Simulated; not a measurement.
MgSe under changes of volume

One of the cells (26.301 Å³/atom); the others are scaled copies at fixed shape and fractional positions:

```
Se Mg
1.0
     4.22147    0.00000    0.00000
    -2.11073    3.65590    0.00000
     0.00000    0.00000    6.81672
Se Mg
2 2
Direct
  0.33333 0.66667 0.37669
  0.66667 0.33333 0.87669
  0.33333 0.66667 0.99831
  0.66667 0.33333 0.49831
```

The cell comes from a database or a generator and needn't be the stable form of this composition.

```yaml
Program: an electronic-structure code
Functional: PBEsol
Potentials_or_basis: all-electron LAPW, scalar-relativistic
Cutoff: 204 eV (chosen from the basis error)
Basis_error_allowed: 0.002 eV/atom
k_mesh: 7 × 7 × 4
Occupations: fermi-dirac, width 0.05 eV
Spin: no spin polarisation
```

```csv
volume (Å³/atom),energy over the lowest point (meV/atom),pressure (GPa),gap on the mesh (eV),largest force (eV/Å)
24.723,12.60,3.0,2.79,0.020
25.249,?,?,?,?
25.775,0.71,0.7,2.60,0.015
26.301,0.00,-0.3,2.52,0.012
26.827,2.35,-1.1,2.44,0.010
27.353,7.47,-1.9,2.36,0.009
27.879,15.06,-2.7,2.28,0.007
```

What does the run at 25.249 Å³/atom give?

Energy over the lowest point 4.79 meV/atom; pressure 1.8 GPa; gap on the mesh 2.69 eV; largest force 0.017 eV/Å.

Worked out: A Birch-Murnaghan fit of order 3 (a polynomial in V^(-2/3)) to the other rows has its minimum at 26.15 Å³/atom with B0 = V·E''(V) = 48 GPa and B' = 4.0 at fixed shape and positions, which overstates the stiffness. It gives 4.78 meV/atom at 25.249 Å³/atom, against the run's 4.79, and -dE/dV = 1.8 GPa, against 1.8. A straight line through the other rows of the gap, of slope -4.21 eV per unit of ln V (its deformation potential), gives 2.69 eV, against the run's 2.69.

Energies are extrapolated to zero smearing.

Spin-orbit coupling on Se is left out.

Time and hardware: 7 timed runs behind this (PBEsol single point; inputs of 4 atoms) took 14 to 15 s of wall time each (median 14 s), on 2 threads of Arm Neoverse V2. Launch command: `dft run input.yaml --threads 2 --pin off --max-ram 6144MiB --backend cpu --events-out ev --progress --plain --runs-dir out`. The hosts were shared, so the times are rough. The program was a development build.
